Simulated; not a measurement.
## LaS in the rocksalt structure

Method: HSE06, scalar-relativistic; no spin polarisation; PAW, 420 eV, Γ-centred 6×6×6 mesh, 0.05 eV Gaussian smearing; PAW files: the program's generated set soft_2.

```cif
data_structure
_symmetry_space_group_name_H-M 'P 1'
_symmetry_Int_Tables_number 1
_cell_length_a 4.1401
_cell_length_b 4.1401
_cell_length_c 4.1401
_cell_angle_alpha 60.000
_cell_angle_beta 60.000
_cell_angle_gamma 60.000
_cell_volume 50.18
loop_
_atom_site_label
_atom_site_type_symbol
_atom_site_fract_x
_atom_site_fract_y
_atom_site_fract_z
_atom_site_occupancy
La1 La 0.50000 0.50000 0.50000 1
S1 S 0.00000 0.00000 0.00000 1
```

The start was a prototype's sites filled with these elements; the Crystallography Open Database holds the compound in this structure.

The volume is at zero pressure for this level.

```
Space group             : Fm-3m (No. 225)
Volume                  : 25.09 Å³/atom
Pressure derivative B0′ : 4.5
```

**Question.** Fill in the f electrons (orthogonalised atomic orbitals) (HSE06).

**Answer.** La 0.17.

**Question.** Estimate the band gap at this level of theory (HSE06).

**Answer.** zero (metallic).

**Question.** Fill in the bulk modulus (Birch–Murnaghan) (HSE06).

**Answer.** 87 GPa.

With 17 valence electrons in the calculation's cell and no magnetic order, the bands, two electrons each, can't all be full or empty: band theory demands a metal. (Only strong correlation, outside this picture, could make a Mott insulator of it.) A formal count (La³⁺, S²⁻) leaves 1 electron a formula unit beyond the anions' closed shells. It goes into the bands above the anion p states, which fits the metal found.

**What was measured.** A cell as deposited of cubic LaS (space group Fm-3m), temperature not stated, from the Crystallography Open Database (1970), has a = 5.854 Å and 25.08 Å³/atom.

**Against experiment.** HSE06 gives 5.855 Å and 25.09 Å³/atom, +0.0 % in volume (+0.0 % in length) from the database's cell. Agreement this close is partly luck: the calculation is for a static lattice, the crystal has zero-point motion and thermal expansion.

Spin–orbit coupling, which matters for such heavy elements, is left out. Spin polarisation wasn't tried. Pressures of hybrids are less tightly converged. For a metal under a hybrid functional this mesh is coarse.

Time and hardware: 5 of the runs behind this (HSE06 single point; inputs of 2 atoms) took 21 s to 3.1 min of wall time each (median 25 s), on 4 threads of Intel Xeon Platinum 8259CL (Skylake/Cascade Lake). Launch command: `dft run input.yaml --threads 4 --pin off --max-ram 8192MiB --backend cpu --events-out ev --progress --plain --runs-dir out`. The hosts were shared, so the times are rough. The program was a development build.
